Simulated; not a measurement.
# Nb$_{2}$C: computed properties

These are results of DFT PBE, scalar-relativistic, plane waves, PAW, not measurements.

Cutoff 420 eV; k points 4×12×8 on the computed 12-atom cell (Γ-centred); Gaussian smearing, width 0.10 eV; no spin polarisation.

The structure is relaxed at this level of theory with its symmetry kept, and needn't be the ground state of this composition.

```cif
data_structure
_symmetry_space_group_name_H-M 'P 1'
_symmetry_Int_Tables_number 1
_cell_length_a 10.9648
_cell_length_b 3.0999
_cell_length_c 4.9886
_cell_angle_alpha 90.000
_cell_angle_beta 90.000
_cell_angle_gamma 90.000
_cell_volume 169.56
loop_
_atom_site_label
_atom_site_type_symbol
_atom_site_fract_x
_atom_site_fract_y
_atom_site_fract_z
_atom_site_occupancy
Nb1 Nb 0.29613 0.75000 0.73690 1
Nb2 Nb 0.70387 0.25000 0.26310 1
Nb3 Nb 0.54518 0.25000 0.75462 1
Nb4 Nb 0.79613 0.75000 0.76310 1
Nb5 Nb 0.04518 0.25000 0.74538 1
Nb6 Nb 0.45482 0.75000 0.24538 1
Nb7 Nb 0.95482 0.75000 0.25462 1
Nb8 Nb 0.20387 0.25000 0.23690 1
C1 C 0.37517 0.25000 0.99173 1
C2 C 0.62483 0.75000 0.00827 1
C3 C 0.87517 0.25000 0.50827 1
C4 C 0.12483 0.75000 0.49173 1
```

Question: Formation energy from the elements' standard states (uncorrected)?

Answer: -0.517 eV/atom.

Question: Kohn–Sham band gap?

Answer: none (metal).

Question: Density of states at the Fermi level?

Answer: 2.3 states/eV per cell.

Question: Orbital (Löwdin) character within 0.5 eV of the Fermi level?

Answer: Nb 4d 84 %.

It was relaxed from a Materials Project cell. Löwdin shares on free-atom orbitals overweight diffuse shells.

Wall-clock times with 12 atoms in the input, where recorded: PBE single point, 4.7 min; PBE cell relaxation, 9 min. They ran on one thread of Arm Neoverse V2. Launch command: `dft run input.yaml --threads 1 --pin off --max-ram 2560MiB --backend cpu --events-out ev --progress --plain --runs-dir out`. This isn't a like-for-like benchmark. The hosts were shared with other jobs. The program was a development build.
